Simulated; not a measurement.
Bulk crystal (NbAs$_{2}$) after relaxation:

```
CELL_PARAMETERS angstrom
4.71740 -1.70535 0.00034
4.71740 1.70535 0.00034
-3.86361 0.00000 6.85425
ATOMIC_POSITIONS crystal
Nb 0.82486 0.86153 0.30418
Nb 0.13847 0.17514 0.69582
As 0.12315 0.15982 0.02851
As 0.84018 0.87685 0.97149
As 0.57652 0.61319 0.39321
As 0.38681 0.42348 0.60679
```

Miller indices refer to the conventional cell of C2/m (No. 12), a = 9.435 Å, b = 3.411 Å, c = 7.868 Å, α = 90.00°, β = 119.40°, γ = 90.00°.

The (100) slab of 12 planes, 10.8 Å thick with 15 Å of vacuum as cut; outer planes As (top) and As (bottom).

Computed with an electronic-structure code, DFT PBE, scalar-relativistic, plane waves, PAW. Cutoff 420 eV; k points 10×5×1 on the computed 18-atom cell (Γ-centred); Gaussian smearing, width 0.10 eV; no spin polarisation. The cell repeats along c with a dipole correction in the vacuum.

Results for the relaxed slab:

```
Surface energy (mean of both faces) : 1.41 J/m²
Work function                       : 4.63 eV
```

Relaxation lowers the energy by 0.134 J/m² a face; the largest move is 0.156 Å.

| plane (bottom to top) | atoms | spacing to next, bulk (Å) | relaxed (Å) | change (%) | rumpling (Å) |
| --- | --- | --- | --- | --- | --- |
| 1 | As | 0.446 | 0.413 | -7.4 | 0.000 |
| 2 | NbAs | 1.658 | 1.593 | -3.9 | 0.224 |
| 3 | NbAs | 0.446 | 0.461 | +3.4 | 0.096 |
| 4 | As | 1.559 | 1.571 | +0.8 | 0.000 |
| 5 | As | 0.446 | 0.473 | +5.9 | 0.000 |
| 6 | NbAs | 1.658 | 1.633 | -1.5 | 0.104 |
| 7 | NbAs | 0.446 | 0.473 | +5.9 | 0.104 |
| 8 | As | 1.559 | 1.571 | +0.8 | 0.000 |
| 9 | As | 0.446 | 0.461 | +3.4 | 0.000 |
| 10 | NbAs | 1.658 | 1.593 | -3.9 | 0.096 |
| 11 | NbAs | 0.446 | 0.413 | -7.4 | 0.224 |
| 12 | As |  |  |  | 0.000 |

Wall time of the runs, where recorded: PBE single point (2 runs, 6 to 18 atoms), 37 s to 2.2 min each on 2 threads of Arm Neoverse V2; PBE cell relaxation (6 atoms), 90 s on 2 threads of Intel Xeon 6975P-C (Granite Rapids); PBE relaxation (18 atoms), 14 min on 2 threads of Arm Neoverse V2. The times give a sense of scale, and aren't a controlled comparison. The hosts were shared with other jobs. The program was a development build.
